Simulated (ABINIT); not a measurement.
# MgTe (Fm-3m) in ABINIT: convergence with cutoff

Aim: find how far cutoff must go before the results for MgTe settle, at LDA. This setting moves, with any that are tied to it; all else stays.

Program: ABINIT 10.8.3 (patched build). These are calculated values, not measurements. Logs are shortened: lines on timing, memory, paths and dates and some standing lists are left out, and cuts for length are marked. The log counts tension as positive stress, the text compression.

### Step 1. The structure

It takes space group Fm-3m (No. 225, cubic). The conventional cell has a = 5.945 Å, b = 5.945 Å, c = 5.945 Å, α = 90.00°, β = 90.00°, γ = 90.00°. Te (site symmetry m-3m) is surrounded by 6 Mg at 2.97 Å. Around Mg (site symmetry m-3m) lie 6 Te at 2.97 Å.

The cell comes from a database or a generator and needn't be the stable form of this composition.

### Step 2. With cutoff 7 Ha

The input, run.abi:

```
pp_dirpath "./"
pseudos "Te.hgh, Mg.hgh"

acell 3*1.0
rprim
     0.0000000000     5.6170128999     5.6170128999
     5.6170128999     0.0000000000     5.6170128999
     5.6170128999     5.6170128999     0.0000000000
ntypat 2
znucl 52 12
natom 2
typat 1 2
xcart
     2.9723952200     2.9723952200     2.9723952200
     0.0000000000     0.0000000000     0.0000000000 Angstrom

ecut 7.0

kptopt 1
ngkpt 8 8 8
nshiftk 1
shiftk 0.0 0.0 0.0

ixc 7

nband 8
occopt 7
tsmear 0.05 eV

nstep 100
tolvrs 1.0e-10

iomode 3
prtwf 0
prtden 0
prteig 0
prtebands 0
enunit 2
```

Potentials or basis: HGH LDA.

Started as:

```bash
$ abinit run.abi > log 2>&1
```

run.abo:

```text
.Version 10.8.3 of ABINIT
 Symmetries : space group Fm -3 m (#225); Bravais cF (face-center cubic)
================================================================================
 Values of the parameters that define the memory need of the present run
     intxc =       0    ionmov =       0      iscf =       7    lmnmax =       6
     lnmax =       6     mgfft =      20  mpssoang =       3    mqgrid =    3001
     natom =       2  nloc_mem =       1    nspden =       1   nspinor =       1
    nsppol =       1      nsym =      48    n1xccc =       0    ntypat =       2
    occopt =       7   xclevel =       1
       mpw =         322          nfft =        8000          nkpt =          29
================================================================================
================================================================================

--------------------------------------------------------------------------------
------------- Echo of variables that govern the present computation ------------
--------------------------------------------------------------------------------
 -outvars: echo values of preprocessed input variables --------
            acell      1.0000000000E+00  1.0000000000E+00  1.0000000000E+00 Bohr
              amu      1.27600000E+02  2.43050000E+01
             ecut      7.00000000E+00 Hartree
           enunit           2
              ixc           7
         kptrlatt        8    0    0      0    8    0      0    0    8
          kptrlen      6.35492466E+01
            natom           2
            nband           8
            ngfft          20      20      20
             nkpt          29
            nstep         100
             nsym          48
           ntypat           2
           occopt           7
           prtden           0
        prtebands           0
[... 153 lines left out ...]
 Eigenvalues (hartree) for nkpt=  29  k points:
 kpt#   1, nband=  8, wtk=  0.00195, kpt=  0.0000  0.0000  0.0000 (reduced coord)
  -0.34203    0.08463    0.08463    0.08463    0.15802    0.30588    0.30588    0.30588
      occupation numbers for kpt#   1
   2.00000    2.00000    2.00000    2.00000    0.00000    0.00000    0.00000    0.00000
 prteigrs : prtvol=0 or 1, do not print more k-points.

 Fermi (or HOMO) energy (eV) =   2.48477   Average Vxc (eV)=  -8.34672
 Eigenvalues (   eV  ) for nkpt=  29  k points:
 kpt#   1, nband=  8, wtk=  0.00195, kpt=  0.0000  0.0000  0.0000 (reduced coord)
  -9.30723    2.30283    2.30283    2.30283    4.29985    8.32337    8.32337    8.32337
 prteigrs : prtvol=0 or 1, do not print more k-points.

--- !EnergyTerms
iteration_state     : {dtset: 1, }
comment             : Components of total free energy in Hartree
kinetic             :  2.87861133742101E+00
hartree             :  7.02808041953193E-01
xc                  : -2.27521125975341E+00
Ewald energy        : -9.32649060698352E+00
psp_core            :  7.54239887823424E-01
local_psp           : -2.17265181558693E+00
non_local_psp       :  2.69024777688425E-01
internal            : -9.16966963743780E+00
'-kT*entropy'       : -1.25612452424739E-10
total_energy        : -9.16966963756342E+00
total_energy_eV     : -2.49519422255783E+02
band_energy         : -5.86561760685724E-01
...

 Cartesian components of stress tensor (hartree/bohr^3)
  sigma(1 1)=  3.41223246E-04  sigma(3 2)=  0.00000000E+00
  sigma(2 2)=  3.41223246E-04  sigma(3 1)=  0.00000000E+00
  sigma(3 3)=  3.41223246E-04  sigma(2 1)=  0.00000000E+00

-Cartesian components of stress tensor (GPa)         [Pressure= -1.0039E+01 GPa]
- sigma(1 1)=  1.00391345E+01  sigma(3 2)=  0.00000000E+00
- sigma(2 2)=  1.00391345E+01  sigma(3 1)=  0.00000000E+00
- sigma(3 3)=  1.00391345E+01  sigma(2 1)=  0.00000000E+00

== END DATASET(S) ==============================================================
================================================================================

 -outvars: echo values of variables after computation  --------
            acell      1.0000000000E+00  1.0000000000E+00  1.0000000000E+00 Bohr
           etotal     -9.1696696376E+00
            fcart     -0.0000000000E+00 -0.0000000000E+00 -0.0000000000E+00
                      -0.0000000000E+00 -0.0000000000E+00 -0.0000000000E+00
            rprim      0.0000000000E+00  5.6170128999E+00  5.6170128999E+00
                       5.6170128999E+00  0.0000000000E+00  5.6170128999E+00
                       5.6170128999E+00  5.6170128999E+00  0.0000000000E+00
           strten      3.4122324620E-04  3.4122324620E-04  3.4122324620E-04
                       0.0000000000E+00  0.0000000000E+00  0.0000000000E+00
           xangst      2.9723952200E+00  2.9723952200E+00  2.9723952200E+00
                       2.0412534466E-09  2.0412534466E-09  2.0412534466E-09
             xred      5.0000000034E-01  5.0000000034E-01  5.0000000034E-01
                       3.4336844479E-10  3.4336844479E-10  3.4336844479E-10
 Calculation completed.
```

Wall time 1.5 s (1 thread of Arm Neoverse V1, shared host); peak memory 0.06 GiB.

What came out:

```yaml
Free_energy: -249.5194 eV
Band_gap_on_the_k_mesh: 0.35 eV, indirect (least direct gap 2.00 eV)
Valence_electrons_inside_the_program's_atomic_spheres: Te 2.17; Mg 0.29
```

### Step 3. With cutoff 9 Ha

run.abi: that of step 2 with these lines changed.

```diff
@@ -16,3 +16,3 @@
 
-ecut 7.0
+ecut 9.0
```

Potentials or basis: HGH LDA.

Started as:

```bash
$ abinit run.abi > log 2>&1
```

It took 2.5 s on 1 thread of Arm Neoverse V1, shared host; peak memory 0.06 GiB.

Results (log left out):

| Quantity | Value |
| --- | --- |
| Free energy | -250.1754 eV |
| Band gap on the k mesh | 0.37 eV, indirect (least direct gap 2.04 eV) |
| Valence electrons inside the program's atomic spheres | Te 2.16; Mg 0.27 |

### Step 4. With cutoff 11 Ha

run.abi: that of step 3 with these lines changed.

```diff
@@ -16,3 +16,3 @@
 
-ecut 9.0
+ecut 11.0
```

Started as:

```bash
$ abinit run.abi > log 2>&1
```

Wall time 2.8 s (1 thread of Arm Neoverse V1, shared host); peak memory 0.06 GiB.

It converged, with:

- Free energy: -250.3446 eV
- Band gap on the k mesh: 0.40 eV, indirect (least direct gap 2.07 eV)
- Valence electrons inside the program's atomic spheres: Te 2.17; Mg 0.27

### Step 5. With cutoff 12.5 Ha

run.abi: that of step 4 with these lines changed.

```diff
@@ -16,3 +16,3 @@
 
-ecut 11.0
+ecut 12.5
```

Started as:

```bash
$ abinit run.abi > log 2>&1
```

It took 3.7 s on 1 thread of Arm Neoverse V1, shared host; peak memory 0.06 GiB.

Results (log left out):

- Free energy: -250.3923 eV
- Band gap on the k mesh: 0.40 eV, indirect (least direct gap 2.08 eV)
- Valence electrons inside the program's atomic spheres: Te 2.23; Mg 0.28

### Step 6. With cutoff 15.5 Ha

run.abi: that of step 5 with these lines changed.

```diff
@@ -16,3 +16,3 @@
 
-ecut 12.5
+ecut 15.5
```

Potentials or basis: HGH LDA.

Started as:

```bash
$ abinit run.abi > log 2>&1
```

Run time: 5.1 s. Hardware: 1 thread of Arm Neoverse V1, shared host; peak memory 0.06 GiB.

It converged, with:

* Free energy: -250.4358 eV
* Band gap on the k mesh: 0.40 eV, indirect (least direct gap 2.07 eV)
* Valence electrons inside the program's atomic spheres: Te 2.23; Mg 0.28

### Step 7. With cutoff 18 Ha

run.abi: that of step 6 with these lines changed.

```diff
@@ -16,3 +16,3 @@
 
-ecut 15.5
+ecut 18.0
```

Started as:

```bash
$ abinit run.abi > log 2>&1
```

It took 6.5 s on 1 thread of Arm Neoverse V1, shared host; peak memory 0.06 GiB.

It converged, with:

```yaml
Free_energy: -250.4525 eV
Pressure: -2.5 GPa
Band_gap_on_the_k_mesh: 0.40 eV, indirect (least direct gap 2.06 eV)
Valence_electrons_inside_the_program's_atomic_spheres: Te 2.17; Mg 0.27
```

### Step 8. With cutoff 20.5 Ha

run.abi: that of step 7 with these lines changed.

```diff
@@ -16,3 +16,3 @@
 
-ecut 18.0
+ecut 20.5
```

Started as:

```bash
$ abinit run.abi > log 2>&1
```

Run time: 9.3 s. Hardware: 1 thread of Arm Neoverse V1, shared host; peak memory 0.06 GiB.

The run converged. Its results:

```yaml
Free_energy: -250.4607 eV
Pressure: -2.4 GPa
Band_gap_on_the_k_mesh: 0.40 eV, indirect (least direct gap 2.06 eV)
Valence_electrons_inside_the_program's_atomic_spheres: Te 2.21; Mg 0.28
```

### Step 9. With cutoff 24.5 Ha

run.abi: that of step 8 with these lines changed.

```diff
@@ -16,3 +16,3 @@
 
-ecut 20.5
+ecut 24.5
```

Potentials or basis: HGH LDA.

Started as:

```bash
$ abinit run.abi > log 2>&1
```

It took 10 s on 1 thread of Arm Neoverse V1, shared host; peak memory 0.06 GiB.

It converged, with:

```yaml
Free_energy: -250.4653 eV
Pressure: -2.3 GPa
Band_gap_on_the_k_mesh: 0.40 eV, indirect (least direct gap 2.06 eV)
Valence_electrons_inside_the_program's_atomic_spheres: Te 2.21; Mg 0.28
```

### Step 10. With cutoff 29 Ha

run.abi: that of step 9 with these lines changed.

```diff
@@ -16,3 +16,3 @@
 
-ecut 24.5
+ecut 29.0
```

Started as:

```bash
$ abinit run.abi > log 2>&1
```

It took 14 s on 1 thread of Arm Neoverse V1, shared host; peak memory 0.07 GiB.

Results (log left out):

```yaml
Free_energy: -250.4663 eV
Pressure: -2.3 GPa
Band_gap_on_the_k_mesh: 0.40 eV, indirect (least direct gap 2.06 eV)
Valence_electrons_inside_the_program's_atomic_spheres: Te 2.20; Mg 0.28
```

### Step 11. Result

```tsv
cutoff	energy less the tightest run, at zero smearing (meV/atom)	gap on the mesh (eV)	SCF cycles	CPU time (s)	peak memory (GiB)
7 Ha	473.44	0.350	7	1.5	0.06
9 Ha	145.43	0.373	7	2.5	0.06
11 Ha	60.84	0.396	7	2.8	0.06
12.5 Ha	37.01	0.399	7	3.7	0.06
15.5 Ha	15.27	0.399	7	5.1	0.06
18 Ha	6.89	0.397	8	6.5	0.06
20.5 Ha	2.80	0.397	8	9.3	0.06
24.5 Ha	0.52	0.396	8	10	0.06
29 Ha	0.00	0.396	8	14	0.07
```

Against the tightest run, the energy stays within 1 meV/atom from 24.5 Ha on; the gap on the mesh stays within 0.01 eV from 11 Ha on. The tightest run that finished is the yardstick and may itself not be fully converged.

Caveats: spin-orbit coupling is left out, which moves the levels of the heavy elements; HGH potentials are hard and often keep d shells in the core, so these values are rough.
